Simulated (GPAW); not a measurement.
Crystal: NbRh.

```
CELL_PARAMETERS angstrom
2.84200 0.00000 0.00000
0.00000 2.84200 0.00000
0.00000 0.00000 3.80900
ATOMIC_POSITIONS crystal
Rh 0.50000 0.50000 0.50000
Nb 0.00000 0.00000 0.00000
```

- Program: GPAW 26.7.0
- Task: relaxation of cell and atoms
- Functional: BLYP
- Potentials or basis: PAW data sets generated in the run's folder for this functional
- Cutoff: 600 eV
- Basis: pw
- k mesh: 9 × 9 × 7
- Occupations: fermi-dirac, width 0.05 eV
- Spin: no spin polarisation

At the start: pressure 16.7 GPa; volume 15.38 Å³/atom.

Q: How do energy, volume and symmetry change on relaxing?

A: Over 6 steps the energy falls by 57.8 meV/atom and the volume is 16.55 Å³/atom (+7.6 %); space group P4/mmm (No. 123, to 0.05 Å).

The path:
```csv
step,energy change (eV),largest force (eV/Å),pressure (GPa),volume (Å³)
1,0.0000,0.0000,16.65,30.77
2,-0.0836,0.0000,8.07,31.84
3,-0.1146,0.0000,0.58,32.96
4,-0.1151,0.0000,-0.06,33.07
5,-0.1153,0.0000,-0.24,33.09
6,-0.1156,0.0000,-0.30,33.10
```

Final structure:
```cif
data_structure
_symmetry_space_group_name_H-M 'P 1'
_symmetry_Int_Tables_number 1
_cell_length_a 2.8991
_cell_length_b 2.8991
_cell_length_c 3.9380
_cell_angle_alpha 90.000
_cell_angle_beta 90.000
_cell_angle_gamma 90.000
_cell_volume 33.10
loop_
_atom_site_label
_atom_site_type_symbol
_atom_site_fract_x
_atom_site_fract_y
_atom_site_fract_z
_atom_site_occupancy
Rh1 Rh 0.50000 0.50000 0.50000 1
Nb1 Nb 0.00000 0.00000 0.00000 1
```

Caveat: the real-space grid changes only in steps as the cell moves.

Run time: the BLYP cell relaxation behind this (2 atoms in its input) needed 2.5 min of wall time on one thread of Arm Neoverse V2. The host was shared with other jobs, which can slow a run.
